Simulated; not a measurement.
Set up this calculation, as the native input.

* Task: band structure
* Functional: LDA
* Potentials or basis: all-electron LAPW, scalar-relativistic
* Cutoff: 279 eV (chosen from the basis error)
* Basis error allowed: 0.002 eV/atom
* k mesh: 9 × 6 × 7
* Occupations: fermi-dirac, width 0.05 eV
* Spin: no spin polarisation

B2Ru:

```xyz
6
Lattice="2.8650 0.0000 0.0000 0.0000 4.6450 0.0000 0.0000 0.0000 4.0450" Properties=species:S:1:pos:R:3 pbc="T T T"
Ru    1.4325    2.3225    0.6100
Ru    0.0000    0.0000    3.4350
B     1.4325    3.2097    2.5848
B     1.4325    1.4353    2.5848
B     0.0000    0.8872    1.4602
B     0.0000    3.7578    1.4602
```

The input as run:

input.yaml

```yaml
crystal:
  lattice:
    - [2.865, 0.0, 0.0]
    - [0.0, 4.645, 0.0]
    - [0.0, 0.0, 4.045]
  atoms:
    - { symbol: Ru, position: [0.5, 0.5, 0.1508] }
    - { symbol: Ru, position: [0.0, 0.0, 0.8492] }
    - { symbol: B, position: [0.5, 0.691, 0.639] }
    - { symbol: B, position: [0.5, 0.309, 0.639] }
    - { symbol: B, position: [0.0, 0.191, 0.361] }
    - { symbol: B, position: [0.0, 0.809, 0.361] }
kpoints:
  mp_grid: { grid: [9, 6, 7] }
  band_path:
    path:
      - [0.0, 0.0, 0.0]
      - [-0.5, 0.0, 0.0]
      - [-0.5, 0.0, -0.5]
      - [0.0, 0.0, -0.5]
      - [0.0, 0.0, 0.0]
      - [0.0, -0.5, 0.0]
      - [-0.5, -0.5, 0.0]
      - [-0.5, -0.5, -0.5]
    npoints: 8
scf:
  occupations: { method: fermi_dirac, width: 0.05 }
hamiltonian:
  xc: lda
  pseudopotentials: { kind: all_electron, lapw: { basis_error: 0.002 } }
output:
  forces: true
  stress: true
  eigenvalues: true
```

Potentials or basis: all-electron LAPW, scalar-relativistic.

Launch:

```sh
$ dft run input.yaml --threads 4 --pin off --max-ram 12288MiB --backend cpu --events-out ev --progress --plain --runs-dir out
```

Results of the run:

- Pressure: -10.5 GPa
- Largest force: 0.458 eV/Å
- Band gap along the path: none (metal or under the smearing width)

Wall time 25 s on 4 threads of Arm Neoverse V1, with other jobs on the host, peak memory 0.71 GiB.
